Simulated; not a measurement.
ZnSiP2:

```
Zn P Si
1.0
    -2.68670    2.68670    5.23003
     2.68670   -2.68670    5.23003
     2.68670    2.68670   -5.23003
Zn P Si
2 4 2
Cartesian
  0.0000 2.6867 2.6150
  0.0000 0.0000 0.0000
  1.3434 -1.2504 3.9225
  1.3434 3.9371 -1.3075
  1.2504 1.3434 6.5375
  1.4363 1.3434 1.3075
  2.6867 0.0000 2.6150
  0.0000 0.0000 5.2300
```

The cell is a database's computed one.

Base run:

```yaml
Program: an electronic-structure code
Functional: PBE0
Potentials_or_basis: built-in PAW
Cutoff: 420 eV
Density_cutoff: 1680 eV
k_mesh: 6 × 6 × 6
Occupations: fixed
Spin: no spin polarisation
```

Its results: band gap on the k mesh 2.65 eV, direct; largest force 0.146 eV/Å.

Question: After a change of settings the same cell gave: band gap on the k mesh 1.19 eV, direct; largest force 0.219 eV/Å. Which change was it?
A. functional from PBE0 to HSE06; level from pbe0 to hse06
B. functional from PBE0 to LDA; level from pbe0 to lda
C. functional from PBE0 to r2SCAN; cutoff from 420 eV to 500 eV; density cutoff from 1680 eV to 2000 eV; level from pbe0 to r2scan

Answer: B.

Caveats: the PAW data sets come from PBE, with cores solved anew for the run's functional, which leaves a small shift of forces and pressure.

Not every run made on this cell is shown here.

Time and hardware: 5 timed runs behind this (inputs of 8 atoms) took 7.7 s to 2.3 min of wall time each (median 15 s), on 2 threads of AMD EPYC 7R13 (Zen 3), plus one NVIDIA H100 GPU for 2 of the runs. The hosts were shared with other jobs. The program was a development build.
